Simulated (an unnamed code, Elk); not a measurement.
## Code against code: BaTe (Fm-3m)

```
CELL_PARAMETERS angstrom
0.00000 3.41000 3.41000
3.41000 0.00000 3.41000
3.41000 3.41000 0.00000
ATOMIC_POSITIONS crystal
Ba 0.00000 0.00000 0.00000
Te 0.50000 0.50000 0.50000
```

Cell and positions are as listed in the database, not relaxed. Both programs use LDA, scalar-relativistic bands, a 6×6×6 mesh for the density and a 12×12×12 mesh for the levels. Elk 11.2.3 with local patches: APW+lo, RKmax 7.5, extra and conduction local orbitals on the fine mesh. The unnamed code: LAPW with a basis error target of 1 meV/atom.

(1) Elk gives a gap of 1.313 eV and a least direct gap of 1.656 eV on the mesh. What does the unnamed code give?

(2) How do the interband spectra along x compare, as means of ε₂ over windows of 3 eV (independent particles; Gaussian lines of σ = 0.15 eV in the unnamed code, Lorentzian lines of half width 0.19 eV in Elk)?

(3) How do the band masses at Γ compare (mₑ, negative for holes; Cartesian directions; Elk from fits to levels on short lines; the unnamed code from band slopes)?

## Answers

(1) 1.313 and 1.656 eV: differences of 0 and 0 meV.

(2) 

```csv
window (eV),Elk,unnamed code,unnamed code/Elk
3 to 6,7.17,7.68,1.07
6 to 9,3.72,3.76,1.01
9 to 12,0.94,0.83,0.89
12 to 15,1.12,1.11,0.99
15 to 18,1.80,1.92,1.07
```

Lorentzian tails move some weight between windows, most of all next to a gap or a strong peak.

(3) 

```
   side  direction  branch from the edge     Elk  unnamed
valence        100                     3  -0.142  -0.142
valence        100                     2   -1.17   -1.17
valence        100                     1   -1.17   -1.17
valence        110                     3  -0.187  -0.188
valence        110                     2  -0.384  -0.384
valence        110                     1   -1.17   -1.17
valence        111                     3  -0.211  -0.212
valence        111                     2  -0.495  -0.495
valence        111                     1  -0.495  -0.495
```

Known limits: no spin-orbit coupling on heavy atoms; semilocal gaps are low, and what follows the gap (onsets, screening, light masses) shifts with it; without spin-orbit coupling, bands that meet at the valence top are not the light and heavy holes of experiment.

Run times (inputs of 2 atoms), wall time on one thread of Intel Xeon Platinum 8375C (Ice Lake): LDA band structure in the unnamed code, 63 s. The hosts were shared with other jobs. The unnamed code was a development build.
